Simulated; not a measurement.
## How much do the gradients of KB₅H₈O₁₂ depend on the method?

Cell: a Materials Project structure (computed, not necessarily an observed phase).

```cif
data_KB5H8O12
_symmetry_space_group_name_H-M 'Aea2'
_symmetry_Int_Tables_number 41
_cell_length_a 11.1770
_cell_length_b 11.1991
_cell_length_c 9.0876
_cell_angle_alpha 90.000
_cell_angle_beta 90.000
_cell_angle_gamma 90.000
loop_
_atom_site_label
_atom_site_type_symbol
_atom_site_symmetry_multiplicity
_atom_site_Wyckoff_symbol
_atom_site_fract_x
_atom_site_fract_y
_atom_site_fract_z
K K 4 a 0.5000 0.0000 0.4928
B3 B 4 a 0.5000 0.0000 0.8948
B5 B 8 b 0.6883 0.0955 0.8001
B9 B 8 b 0.7047 0.4446 0.4857
H13 H 8 b 0.4890 0.2593 0.2681
H17 H 8 b 0.4800 0.1474 0.1607
H21 H 8 b 0.6661 0.1742 0.2238
H25 H 8 b 0.7463 0.3125 0.6267
O29 O 8 b 0.5660 0.0860 0.7986
O33 O 8 b 0.5828 0.4321 0.4903
O37 O 8 b 0.7594 0.0261 0.8920
O41 O 8 b 0.7441 0.1763 0.7100
O45 O 8 b 0.7814 0.3810 0.5727
O49 O 8 b 0.5202 0.1781 0.2499
```

One atom of each set is listed; the run and its k-mesh use a cell of 52 atoms with edges of 11.18, 7.21, 7.21 Å.

First run. Method: Kohn–Sham DFT, PBE, plane waves and PAW, scalar-relativistic, 420 eV cutoff, Γ-centred 2×3×3 k-points, Fermi–Dirac smearing 0.02 eV.

| site | V_zz (10²¹ V/m²) | η |
| --- | --- | --- |
| K | 1.59 | 0.70 |
| B3 | -0.29 | 0.05 |
| B5 | 2.36 | 0.24 |
| B9 | 2.35 | 0.23 |
| H13 | 3.34 | 0.12 |
| H17 | 3.39 | 0.12 |
| H21 | 2.48 | 0.10 |
| H25 | 3.17 | 0.09 |
| O29 | 8.26 | 0.18 |
| O33 | 8.48 | 0.22 |
| O37 | 7.84 | 0.21 |
| O41 | 9.11 | 0.49 |
| O45 | 10.25 | 0.36 |
| O49 | -13.11 | 0.85 |

Second run. The same atoms and settings, except that the functional is r2SCAN and the cutoff is 500 eV.

Problem. Given the first result, estimate the second.

Solution. 

```tsv
site	V_zz	η	change of V_zz
K	1.61	0.69	+0.02
B3	-0.29	0.06	0.00
B5	2.52	0.23	+0.16
B9	2.51	0.22	+0.16
H13	3.25	0.13	-0.09
H17	3.30	0.12	-0.09
H21	2.38	0.10	-0.10
H25	3.07	0.09	-0.10
O29	8.30	0.17	+0.04
O33	8.50	0.20	+0.02
O37	7.86	0.21	+0.02
O41	9.34	0.47	+0.23
O45	10.44	0.36	+0.19
O49	-13.48	0.85	-0.37
```

The largest change of V_zz is on O49, from -13.11 to -13.48. In per cent, |V_zz| changes by +1 on K, +7 on B, -4 to -3 on H, 0 to +3 on O (all sites that start above 0.5).

The lattice is static: at room temperature water may turn and average the couplings of its hydrogen.
For the first run: The largest force is 0.3 eV/Å, so the atoms aren't at the calculated equilibrium and relaxing them would move these values.
For the second run: The largest force is 0.6 eV/Å, so the atoms aren't at the calculated equilibrium and relaxing them would move these values.

Time and hardware: of two timed runs behind this (inputs of 52 atoms), the shorter took 82 s of wall time and the longer 2.7 min, on one thread of Intel Xeon Platinum 8375C (Ice Lake). Launch command: `dft run input.yaml --threads 1 --pin off --max-ram 2560MiB --backend cpu --events-out ev --progress --plain --runs-dir out`. The hosts were shared, and the program was a development build.
